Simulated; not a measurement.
# PRu: structure and electronic properties, part 3 of 4

This session takes PRu and sets out to relax cell and atoms, compute bands, density of states and charges and compare with the cell as listed.

DFT PBE, scalar-relativistic, plane waves, PAW. Earlier steps stand in the parts before.

## Step 4: The same system, input altered

The input, input.yaml:

```yaml
crystal:
  lattice:
    - [2.93779659, 0.0, 0.0]
    - [0.0, 1.67062015, 0.0]
    - [0.0, 0.0, 3.28219453]
  atoms:
    - { symbol: P, position: [0.6907883121, 0.25, 0.0641386017] }
    - { symbol: P, position: [0.3092116879, 0.75, 0.9358613983] }
    - { symbol: P, position: [0.1907883121, 0.25, 0.4358613983] }
    - { symbol: P, position: [0.8092116879, 0.75, 0.5641386017] }
    - { symbol: Ru, position: [0.491111514, 0.25, 0.7063186982] }
    - { symbol: Ru, position: [0.508888486, 0.75, 0.2936813018] }
    - { symbol: Ru, position: [0.991111514, 0.25, 0.7936813018] }
    - { symbol: Ru, position: [0.008888486, 0.75, 0.2063186982] }
basis:
  ecutwfc: 420
kpoints:
  mp_grid: { grid: [6, 12, 6] }
hamiltonian:
  xc: pbe
scf:
  occupations: { method: gaussian, width: 0.1 }
  max_iter: 80
output:
  forces: true
  eigenvalues: true
  stress: true
```

On the command line:

```bash
$ dft run input.yaml --threads 2 --pin off --max-ram 5120MiB --backend cpu --events-out ev --progress --plain --runs-dir out
```

The log of the run:

```text
Warning: RAYON_NUM_THREADS=2 ignored (pool sized by the plan → 2); use --threads N
Engine: dft, x86_64-unknown-linux-gnu
Pseudopotentials: kind: paw
Pseudopotential: P, paw, valence charge 5, recommended cutoff 420 eV (normal), P.paw
Pseudopotential: Ru, paw, valence charge 16, recommended cutoff 420 eV (normal), Ru.paw
Functional definition: PBE
  parameter kappa = 0.804
  parameter beta = 0.06672455060314922
  exchange = pbe_x(kappa = kappa, mu = beta*pi^2/3)
  correlation = pbe_c(beta = beta)
Crystal: 8 atoms, lattice volume = 16.109 Å³
Basis set: ecut = 420 eV, 311 PW (Γ), exchange–correlation on 40×24×48 points (8 copies of the dense FFT grid, shifted against one another)
Bands: 51, of which v1, the nominal top of the filled ones, is band 42 counted from 1 (41 counted from 0)
Symmetry: 8 space group operations
Space group: Pnma (ITA 62), of the structure as read, at distance tolerance 2.5e-5 Å
k-points: 112 of 432
Non-local potential: P, projectors of the file, l = 0: 2, l = 1: 2, l = 2: 2
Non-local potential: Ru, projectors of the file, l = 0: 3, l = 1: 2, l = 2: 2, l = 3: 1
PAW form: soft (Blöchl's): semilocal exchange-correlation on the pseudo side does not see the compensation charge
PAW one-centre angular grid: P, 110 points (default); XC on 64 Gauss nodes
PAW one-centre angular grid: Ru, 590 points (default); XC on 64 Gauss nodes
Initial density: superposition of atomic densities (neutral atoms: chi_scale 0, normalization atom), corrected by the library's trained network
Initial wavefunctions: pseudopotential atomic-orbital guess
Functional: x = pbe(κ = 0.804, μ = 0.2195149727645171), c = pbe(β = 0.06672455060314922)
SCF iter   1: F=—  HF=-26266.180654 eV  |F-HF|=—  |Δ(HF+E_count)|=         —  Δρ=5.26e0  dr2=2.85e3  ethr=1.77e-3  ⟨swp⟩=27.5  Hψ=73656  notcnv=0  defer=139
preconditioner: auto → LDOS  [metal: Δε(μ)=0.052 eV  Ē_g=40.846 eV  σ=0.100 eV  W_gap=0.29  n_scr=8 (ndim 8)  ℏωp=75.2 eV  f_vac=0.134  D(μ)=1.80/eV (n_scr^D=26)  β→1.0]
SCF iter   2: F=—  HF=-26270.892002 eV  |F-HF|=—  |Δ(HF+E_count)|=    4.71e0  Δρ=4.35e0  dr2=2.43e3  ethr=1.77e-3  ⟨swp⟩=26.4  Hψ=93027  notcnv=0  defer=770
SCF iter   3: F=—  HF=-25370.342296 eV  |F-HF|=—  |Δ(HF+E_count)|=    9.01e2  Δρ=5.05e-1  dr2=2.54e1  ethr=1.77e-3  ⟨swp⟩=20.4  Hψ=67152  notcnv=0  defer=551
SCF iter   4: F=—  HF=-25371.280251 eV  |F-HF|=—  |Δ(HF+E_count)|=   9.38e-1  Δρ=9.78e-2  dr2=5.70e-1  ethr=1.77e-3  ⟨swp⟩=13.2  Hψ=25412  notcnv=0  defer=472
SCF iter   5: F=—  HF=-25371.661682 eV  |F-HF|=—  |Δ(HF+E_count)|=   3.81e-1  Δρ=2.10e-2  dr2=3.54e-2  ethr=6.78e-4  ⟨swp⟩=8.8  Hψ=19768  notcnv=0  defer=308
automatic band count: iteration 5 solves 50 bands in place of 51: the levels show a gap, and the empty bands left out lie too high to hold charge; the band table lists the bands solved (type scf.n_extra_bands for more)
SCF iter   6: F=—  HF=-25371.647061 eV  |F-HF|=—  |Δ(HF+E_count)|=   1.46e-2  Δρ=2.74e-3  dr2=3.10e-4  ethr=4.22e-5  ⟨swp⟩=4.9  Hψ=16585  notcnv=0  defer=276
SCF iter   7: F=—  HF=-25371.647429 eV  |F-HF|=—  |Δ(HF+E_count)|=   3.68e-4  Δρ=4.09e-4  dr2=6.49e-6  ethr=3.69e-7  ⟨swp⟩=6.6  Hψ=21119  notcnv=1  defer=265
SCF iter   8: F=—  HF=-25371.647355 eV  |F-HF|=—  |Δ(HF+E_count)|=   7.41e-5  Δρ=8.20e-5  dr2=4.05e-7  ethr=7.73e-9  ⟨swp⟩=6.7  Hψ=20095  notcnv=2  defer=262
SCF iter   9: F=-25371.647356 eV  HF=-25371.647356 eV  |F-HF|=5.19e-9  |Δ(HF+E_count)|=   7.92e-7  Δρ=9.32e-6  dr2=6.66e-9  ethr=1.19e-10  ⟨swp⟩=48.2  Hψ=87169  notcnv=0
Error: refused after 9 iterations: one_centre_occupation = 2.17e0 (threshold 2.00e0); read on the Ru atom at site 7 (counted from 0), in its partial waves of l = 1. The loop had accepted its state. The figure is how many electrons the atom's PAW partial-wave expansion lays in one spin orbital inside its sphere. Of a state that the partial waves describe, at an atom whose sphere does not reach far into another's, it is at most what a level can hold: about one, and more with the corrected tetrahedra; the threshold leaves room over one. Most likely the run has filled a ghost state, a level that the dataset's projectors bind and the atom lacks (a dataset that is sound under one functional can have one under another), or spheres, of atoms or of an atom and its images, overlap so deeply that the expansion counts electrons twice. The SCF's residuals do not see that, and the energy, the forces and the levels can be wrong by many eV: no result is given. To try: another dataset for the element (`hamiltonian.pseudopotentials`: `source: dft` if the run read another table, another `kind`, or another file under `paw`); where atoms stand so close that spheres overlap deeply, one of a smaller sphere or a norm-conserving one, and a check of the cell and the positions; where they do not, in a run that starts from atoms and not from what this one saved, a damped mixing, which may end on a state that leaves the ghost empty: `scf.mixing.preconditioner: none` with `scf.mixing.beta` at its default or smaller; at another step of the mixing, smaller or larger, or under a restart policy an SCF can converge to a state of higher free energy: the input reference at `scf.mixing.restart` says how to compare two converged runs, both of this deck on this dataset (the refused run is not one); this check reads filled levels alone, so hold a damped run's empty levels and gap against another dataset's. If no spheres overlap deeply and the dataset is of this program's library, report it, with the deck
```

Run time: 8.5 s. Hardware: 2 threads of Intel Xeon at 2.80GHz (Skylake/Cascade Lake), shared host; peak memory 0.42 GiB.

## Step 5: Why it ended so

The SCF settled after 9 cycles, but the program rejected the state: the PAW expansion on Ru puts 2.17 electrons into one spin orbital, where Pauli's rule allows one and the program refuses over 2. Such a state lies outside what the potentials can describe, so there is no result.

A unit slip has squeezed all distances to about half. The shortest distance in the input is 1.25 Å, between atoms 1 (P) and 6 (Ru).

The cure: give the lengths in the unit that the input reads.

## Step 6: Static run: bands, density of states and charges

The input, input.yaml:

```yaml
crystal:
  lattice:
    - [5.5516331793, 0.0, 0.0]
    - [0.0, 3.1570157921, 0.0]
    - [0.0, 0.0, 6.2024512133]
  atoms:
    - { symbol: P, position: [0.6907883121, 0.25, 0.0641386017] }
    - { symbol: P, position: [0.3092116879, 0.75, 0.9358613983] }
    - { symbol: P, position: [0.1907883121, 0.25, 0.4358613983] }
    - { symbol: P, position: [0.8092116879, 0.75, 0.5641386017] }
    - { symbol: Ru, position: [0.491111514, 0.25, 0.7063186982] }
    - { symbol: Ru, position: [0.508888486, 0.75, 0.2936813018] }
    - { symbol: Ru, position: [0.991111514, 0.25, 0.7936813018] }
    - { symbol: Ru, position: [0.008888486, 0.75, 0.2063186982] }
basis:
  ecutwfc: 420
kpoints:
  mp_grid: { grid: [6, 12, 6] }
  band_path:
    path:
      - [[0.0, 0.0, 0.0], [0.5, 0.0, 0.0], [0.5, 0.5, 0.0], [0.0, 0.5, 0.0], [0.0, 0.0, 0.0], [0.0, 0.0, 0.5], [0.5, 0.0, 0.5], [0.5, 0.5, 0.5], [0.0, 0.5, 0.5], [0.0, 0.0, 0.5]]
      - [[0.5, 0.0, 0.0], [0.5, 0.0, 0.5]]
      - [[0.0, 0.5, 0.0], [0.0, 0.5, 0.5]]
      - [[0.5, 0.5, 0.0], [0.5, 0.5, 0.5]]
    npoints: 14
hamiltonian:
  xc: pbe
scf:
  occupations: { method: gaussian, width: 0.1 }
  n_extra_bands: 20
output:
  forces: true
  stress: true
  eigenvalues: true
  populations: true
  dos: { projected: true, de: 0.02, nscf_kmesh: { grid: [9, 18, 9] } }
  bader: true
  write_density: true
  write_potential: true
  elf: true
  volumetric_format: npy
```

On the command line:

```bash
$ dft run input.yaml --threads 2 --pin off --max-ram 5120MiB --backend cpu --events-out ev --progress --plain --runs-dir out
```

The log of the run:

```text
Warning: RAYON_NUM_THREADS=2 ignored (pool sized by the plan → 2); use --threads N
scf.n_extra_bands = 20 over 42 filled bands (N_el = 84.0): the run solves 62 bands
Engine: dft, x86_64-unknown-linux-gnu
Pseudopotentials: kind: paw
Pseudopotential: P, paw, valence charge 5, recommended cutoff 420 eV (normal), P.paw
Pseudopotential: Ru, paw, valence charge 16, recommended cutoff 420 eV (normal), Ru.paw
Functional definition: PBE
  parameter kappa = 0.804
  parameter beta = 0.06672455060314922
  exchange = pbe_x(kappa = kappa, mu = beta*pi^2/3)
  correlation = pbe_c(beta = beta)
Crystal: 8 atoms, lattice volume = 108.708 Å³
Basis set: ecut = 420 eV, 2121 PW (Γ), exchange–correlation on 80×48×90 points (8 copies of the dense FFT grid, shifted against one another)
Bands: 62, of which v1, the nominal top of the filled ones, is band 42 counted from 1 (41 counted from 0)
Symmetry: 8 space group operations
Space group: Pnma (ITA 62), of the structure as read, at distance tolerance 4.8e-5 Å
k-points: 112 of 432
Non-local potential: P, projectors of the file, l = 0: 2, l = 1: 2, l = 2: 2
Non-local potential: Ru, projectors of the file, l = 0: 3, l = 1: 2, l = 2: 2, l = 3: 1
PAW form: soft (Blöchl's): semilocal exchange-correlation on the pseudo side does not see the compensation charge
PAW one-centre angular grid: P, 110 points (default); XC on 64 Gauss nodes
PAW one-centre angular grid: Ru, 590 points (default); XC on 64 Gauss nodes
Initial density: superposition of atomic densities (neutral atoms: chi_scale 0, normalization atom), corrected by the library's trained network
Initial wavefunctions: pseudopotential atomic-orbital guess
Functional: x = pbe(κ = 0.804, μ = 0.2195149727645171), c = pbe(β = 0.06672455060314922)
SCF iter   1: F=—  HF=-26542.083667 eV  |F-HF|=—  |Δ(HF+E_count)|=         —  Δρ=1.03e-2  dr2=8.23e-2  ethr=1.77e-3  ⟨swp⟩=5.3  Hψ=27929  notcnv=0  defer=653
preconditioner: auto → Kerker (q_TF=auto, 2.614 Å⁻¹)  [metal: Δε(μ)=0.008 eV  Ē_g=10.141 eV  σ=0.100 eV  W_gap=0.05  n_scr=38 (ndim 8)  ℏωp=25.7 eV  f_vac=0.000  D(μ)=4.83/eV (n_scr^D=38)]
SCF iter   2: F=—  HF=-26542.071039 eV  |F-HF|=—  |Δ(HF+E_count)|=   1.26e-2  Δρ=4.99e-3  dr2=2.20e-2  ethr=9.80e-5  ⟨swp⟩=1.0  Hψ=8064  notcnv=0  defer=724
SCF iter   3: F=—  HF=-26542.066545 eV  |F-HF|=—  |Δ(HF+E_count)|=   4.49e-3  Δρ=7.11e-4  dr2=6.16e-4  ethr=2.62e-5  ⟨swp⟩=2.3  Hψ=8325  notcnv=0  defer=724
SCF iter   4: F=—  HF=-26542.066423 eV  |F-HF|=—  |Δ(HF+E_count)|=   1.21e-4  Δρ=1.34e-4  dr2=1.37e-5  ethr=7.33e-7  ⟨swp⟩=2.1  Hψ=9812  notcnv=0  defer=724
SCF iter   5: F=—  HF=-26542.066408 eV  |F-HF|=—  |Δ(HF+E_count)|=   1.54e-5  Δρ=3.72e-5  dr2=1.44e-6  ethr=1.63e-8  ⟨swp⟩=2.4  Hψ=8933  notcnv=0  defer=724
SCF iter   6: F=-26542.066408 eV  HF=-26542.066408 eV  |F-HF|=1.92e-9  |Δ(HF+E_count)|=   5.37e-8  Δρ=8.28e-6  dr2=5.77e-8  ethr=1.19e-10  ⟨swp⟩=13.5  Hψ=53978  notcnv=0
SCF 1 converged in 6 iterations: F = -26542.066408 eV  dr2 = 5.77e-8
NSCF: frozen V_eff on 172 k-points
NSCF: frozen V_eff on 250 k-points
SCF converged after 6 iterations
Free energy (F): -26542.066408 eV
Harris-Foulkes:  -26542.066408 eV  (|F-HF|=1.92e-9)
Internal energy: -26542.042714 eV  (E = F + TS)
E sigma→0 (E₀):  -26542.054561 eV
Entropy (-TS):   -0.023694 eV (-2.962 meV/atom)
Fermi energy:    17.925067 eV
--- Per-component energies (eV) ---
  E_band       = -367.564722
  E_kinetic    = 2361.513173
  E_local      = -6965.547810  (includes V_loc(G=0)·N_el)
  E_nonlocal   = 1508.414123
  E_hartree    = 2430.006268
  E_xc         = -1016.272776
  E_vxc        = -1211.231557  (∫ρ·V_xc dr)
  E_paw        = -16123.060228  (= ΣΔE_a)
  E_vpaw       = -920.717707  (= ΣTr[D̂ρ^β])
  E_aug_tail   = -0.000690  (compensation charges beyond the density's cutoff)
  E_ewald      = -8737.094774
  E_smearing   = -0.023694  (= −TS)
  E_closure    = -0.000000  (closes the sum)
  Σ components = -26542.066408   (vs F -26542.066408, Δ=0.00e0)
--- Forces (eV/Å), atoms counted from 1 ---
  atom   1  P     -0.00020837    -0.00000000    -0.00019505
  atom   2  P      0.00020837     0.00000000     0.00019505
  atom   3  P     -0.00020837     0.00000000     0.00019505
  atom   4  P      0.00020837    -0.00000000    -0.00019505
  atom   5  Ru    -0.00015293    -0.00000000     0.00022622
  atom   6  Ru     0.00015293     0.00000000    -0.00022622
  atom   7  Ru    -0.00015293    -0.00000000    -0.00022622
  atom   8  Ru     0.00015293     0.00000000     0.00022622
  max |Σ_I F_I| component: 2.17e-19 eV/Å
--- Stress (GPa, compression-positive) ---
        0.000347      -0.000000       0.000000
       -0.000000      -0.009212       0.000000
        0.000000       0.000000      -0.000433
  P = ⅓ Tr σ = -0.0031 GPa (-0.031 kbar)
--- Band table (eV; the first three rows and the last of 112) ---
  k-point 0: bands = ["-54.9842", "-54.9699", "-54.9516", "-54.9374", "-25.2891", "-25.2669", "-25.1016", "-25.0786", "-24.9607", "-24.9595", "-24.9582", "-24.9235", "-24.9209", "-24.9132", "-24.9099", "-24.8845", "3.4358", "5.3551", "6.3189", "7.1595", "10.1464", "10.4957", "11.9842", "12.3185", "12.7551", "12.9664", "13.0076", "13.2111", "13.4169", "14.0620", "14.6673", "14.9707", "15.0082", "15.2979", "15.3198", "15.3653", "15.8832", "16.3657", "16.7122", "16.8779", "17.2125", "17.3665", "17.4181", "18.5592", "19.2622", "19.9326", "20.0993", "20.3174", "20.3734", "21.7522", "22.7971", "23.0796", "23.4607", "23.9079", "24.6369", "25.4257", "25.5158", "26.6063", "26.8022", "26.8280", "27.1379", "27.9837"]
  k-point 1: bands = ["-54.9835", "-54.9714", "-54.9501", "-54.9381", "-25.2877", "-25.2684", "-25.0984", "-25.0778", "-24.9612", "-24.9593", "-24.9589", "-24.9317", "-24.9141", "-24.9128", "-24.9107", "-24.8859", "3.5321", "5.1597", "6.4070", "7.1084", "9.9961", "11.0008", "11.7625", "12.2318", "12.8147", "12.9100", "13.0720", "13.3106", "13.4353", "13.9726", "14.5220", "14.7504", "15.1719", "15.2753", "15.3278", "15.5713", "15.9116", "16.1043", "16.2219", "16.9435", "17.1553", "17.3904", "17.9346", "18.5504", "19.4730", "19.8636", "20.1185", "20.3333", "20.5988", "21.8077", "22.3758", "23.2836", "23.3049", "24.1818", "24.9068", "25.3370", "26.0244", "26.1751", "26.4953", "26.7220", "27.0080", "27.9325"]
  k-point 2: bands = ["-54.9815", "-54.9748", "-54.9467", "-54.9401", "-25.2836", "-25.2724", "-25.0903", "-25.0777", "-24.9641", "-24.9613", "-24.9551", "-24.9406", "-24.9153", "-24.9126", "-24.9041", "-24.8900", "3.8092", "4.7205", "6.5858", "6.9712", "10.1078", "11.1637", "11.8482", "12.2331", "12.6086", "13.1475", "13.2359", "13.3771", "13.4588", "13.7940", "14.0669", "14.8241", "14.9727", "15.1151", "15.5171", "15.6513", "15.8653", "15.9213", "15.9449", "16.7135", "17.0820", "17.3242", "18.7908", "18.8703", "19.6783", "19.7162", "20.0256", "20.2261", "21.2517", "21.9211", "21.9500", "22.8347", "23.8910", "24.6321", "24.7777", "25.1132", "25.9264", "26.2631", "26.4310", "26.9507", "27.0522", "27.8660"]
  k-point 111: bands = ["-54.9535", "-54.9535", "-54.9535", "-54.9535", "-25.1156", "-25.1156", "-25.1156", "-25.1156", "-25.0591", "-25.0591", "-25.0591", "-25.0591", "-24.9612", "-24.9612", "-24.9612", "-24.9612", "6.5158", "6.5158", "6.5158", "6.5158", "10.6868", "10.6868", "10.6868", "10.6868", "12.8569", "12.8569", "12.8569", "12.8569", "13.5402", "13.5402", "13.5402", "13.5402", "15.2834", "15.2834", "15.2834", "15.2834", "16.5515", "16.5515", "16.5515", "16.5515", "17.9541", "17.9541", "17.9541", "17.9541", "20.1519", "20.1519", "20.1519", "20.1519", "21.3796", "21.3796", "21.3796", "21.3796", "23.0678", "23.0678", "23.0678", "23.0678", "25.9209", "25.9209", "25.9209", "25.9209", "29.1095", "29.1095"]
--- Löwdin populations: 8 sites ---
  site symbol       q [e]
     0      P      4.8352
     1      P      4.8352
     2      P      4.8352
     3      P      4.8352
     4     Ru     15.9658
     5     Ru     15.9658
     6     Ru     15.9658
     7     Ru     15.9658
  spilling = 0.009477 (of n_electrons = 84.000000)
--- Bader charges: 8 sites ---
  site symbol  charge [e]  shift [e]
     0      P     -0.1377     0.0028
     1      P     -0.1377     0.0028
     2      P     -0.1377     0.0028
     3      P     -0.1377     0.0028
     4     Ru      0.1377     0.0028
     5     Ru      0.1377     0.0028
     6     Ru      0.1377     0.0028
     7     Ru      0.1377     0.0028
  estimated error of the sums over rays = 6.0e-4 e
```

Wall time 90 s (2 threads of Intel Xeon at 2.80GHz (Skylake/Cascade Lake), shared host); peak memory 1.2 GiB.

By site:

```csv
atom,Löwdin electrons,Bader charge (e),Bader volume (Å³)
P1,4.84,-0.14,13.2
P2,4.84,-0.14,13.2
P3,4.84,-0.14,13.2
P4,4.84,-0.14,13.2
Ru5,15.97,+0.14,14.0
Ru6,15.97,+0.14,14.0
Ru7,15.97,+0.14,14.0
Ru8,15.97,+0.14,14.0
```

The Löwdin counts miss 0.80 of the 84 electrons, which the atomic orbitals do not span, so they are no charges.

bands.tsv at the labelled points (eV, zero at the Fermi level; the bands nearest the Fermi level):

```
point  band 39  band 40  band 41  band 42  band 43  band 44  band 45  band 46
    Γ    -1.21    -1.05    -0.71    -0.56    -0.51     0.63     1.34     2.01
    X    -1.18    -1.18    -0.96    -0.96     0.41     0.41     2.02     2.02
    S    -0.79    -0.79     0.08     0.08     0.08     0.08     1.52     1.52
    Y    -1.19    -1.19     0.02     0.02     0.25     0.25     1.49     1.49
    Γ    -1.21    -1.05    -0.71    -0.56    -0.51     0.63     1.34     2.01
    Z    -1.64    -1.64    -0.71    -0.71     1.38     1.38     1.78     1.78
    U    -1.52    -1.52    -0.69    -0.69     1.14     1.14     1.43     1.43
    R    -1.37    -1.37     0.03     0.03     0.03     0.03     2.23     2.23
    T    -1.24    -1.24     0.00     0.00     0.12     0.12     1.06     1.06
    Z    -1.64    -1.64    -0.71    -0.71     1.38     1.38     1.78     1.78
    X    -1.18    -1.18    -0.96    -0.96     0.41     0.41     2.02     2.02
    U    -1.52    -1.52    -0.69    -0.69     1.14     1.14     1.43     1.43
    Y    -1.19    -1.19     0.02     0.02     0.25     0.25     1.49     1.49
    T    -1.24    -1.24     0.00     0.00     0.12     0.12     1.06     1.06
    S    -0.79    -0.79     0.08     0.08     0.08     0.08     1.52     1.52
    R    -1.37    -1.37     0.03     0.03     0.03     0.03     2.23     2.23
```

Counts of states by energy window (eV from the Fermi level), total and by projection:

```csv
from,to,total,P 3p,Ru 4d
-7,-6,4.60,2.47,1.65
-6,-5,5.72,2.48,2.89
-5,-4,7.54,2.54,4.57
-4,-3,6.76,2.03,4.34
-3,-2,6.02,0.78,4.96
-2,-1,6.89,0.49,6.04
-1,0,4.15,0.47,3.48
0,1,3.38,0.74,2.28
1,2,4.68,1.52,2.48
2,3,4.46,1.95,1.77
3,4,4.65,2.28,1.53
4,5,3.03,1.51,0.85
5,6,1.81,0.25,0.12
```

A further 42 or so states lie below the table's range.

Density in a lattice plane of the grid's cell (edges 5.55 and 6.20 Å, at 0.250 of the third edge), which holds P and Ru.

Values in e/Å³, 12 rows by 10 columns:
```
2.49 0.87 0.26 0.22 0.28 0.40 0.56 0.64 0.60 1.16
9.42 3.75 0.40 0.34 1.09 2.20 0.82 0.36 0.56 5.03
9.38 3.57 0.39 0.53 5.21 9.38 3.57 0.39 0.53 5.21
2.20 0.82 0.36 0.56 5.03 9.42 3.75 0.40 0.34 1.09
0.40 0.56 0.64 0.60 1.16 2.49 0.87 0.26 0.22 0.28
0.32 0.65 0.46 0.76 0.42 0.28 0.20 0.14 0.12 0.15
0.34 0.53 0.09 0.64 0.37 0.18 0.13 0.09 0.07 0.11
0.31 0.68 0.61 0.52 0.28 0.21 0.17 0.12 0.09 0.12
0.25 0.33 0.29 0.20 0.18 0.25 0.33 0.29 0.20 0.18
0.21 0.17 0.12 0.09 0.12 0.31 0.68 0.61 0.52 0.28
0.18 0.13 0.09 0.07 0.11 0.34 0.53 0.09 0.64 0.37
0.28 0.20 0.14 0.12 0.15 0.32 0.65 0.46 0.76 0.42
```
Columns run along the first of these edges and rows up along the second, over one cell in 10 and 12 even steps from the bottom left corner. Atoms in the plane (fractional): P at (0.69, 0.06), P at (0.19, 0.44), Ru at (0.49, 0.71), Ru at (0.99, 0.79).

ELF in the same plane.

Ten even steps from '0' (0.01) to '9' (0.81):
```
3332222222357999998433
7753223322334689874356
6874223223443335532577
2674222247777522322674
5774222268757742222687
7752232267426742222477
4333553257768742232234
3468987435677532233223
5799999843333322222223
5884237984222222111113
5740003886422211000012
6751003886422211000013
6897446875322211000013
5788877653333333211123
3456654322234566543222
3333321112357888776533
2221100001368974468753
2221100001367510038864
2221100001257400039864
2222211111358842379842
```
Columns run along the first of these edges and rows up along the second, over one cell in 22 and 20 even steps from the bottom left corner. Atoms in the plane (fractional): P at (0.69, 0.06), P at (0.19, 0.44), Ru at (0.49, 0.71), Ru at (0.99, 0.79).

Both are smooth fields of the valence electrons: close to the nuclei they are not physical.

The highest ELF values outside the cores: 0.83 in the shell around P, 0.8 Å from P.

(Continued in part 4 of 4.)
